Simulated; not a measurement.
BiBrO:

```xyz
6
Lattice="3.9160 0.0000 0.0000 0.0000 3.9160 0.0000 0.0000 0.0000 8.0770" Properties=species:S:1:pos:R:3 pbc="T T T"
Bi    1.9580    0.0000    6.8331
Bi    0.0000    1.9580    1.2439
Br    1.9580    0.0000    2.8027
Br    0.0000    1.9580    5.2743
O     1.9580    1.9580    0.0000
O     0.0000    0.0000    0.0000
```

Program: an electronic-structure code. Alike in all runs: task band structure; potentials or basis built-in PAW; cell as given; cutoff (eV) 420.

**Question.** Order these runs on this cell by their band gap on the k mesh, lowest first.
A. level LDA; spin off; k mesh 7 × 7 × 4; smearing fermi-dirac 0.05 eV; points for each segment of the path 14
B. level HSE06; spin off; k mesh 4 × 4 × 2; smearing fixed; level hse06; run kind scf
C. level PBE0; spin off; k mesh 6 × 6 × 2; smearing fermi-dirac 0.05 eV; points for each segment of the path 4
D. level BLYP; spin off; k mesh 7 × 7 × 4; smearing fermi-dirac 0.05 eV; points for each segment of the path 14
E. level PBEsol; spin SOC, no magnetisation; k mesh 7 × 7 × 4; smearing fermi-dirac 0.05 eV; points for each segment of the path 14

**Answer.** E (1.78 eV), A (2.05 eV), D (2.26 eV), B (3.19 eV), C (3.77 eV).

Caveats: spin-orbit coupling is left out, which as a rule narrows the gap of such compounds by several tenths of an eV (some runs); the k mesh misses the band edges, so the gap on the mesh is wider than the one along the path (some runs).

Not every run made on this cell is shown here.

Run times: 5 timed runs behind this (inputs of 6 atoms) took 6.4 to 80 s of wall time each (median 25 s), on 2 threads of various AMD EPYC and Intel Xeon processors, plus one NVIDIA H100 GPU for 2 of the runs. For example: BLYP band structure, 6.4 s on 2 threads; PBE0 band structure, 80 s on one NVIDIA H100 GPU, with 2 threads. Each time covers all that its run computed. The hosts were shared, and the program was a development build.
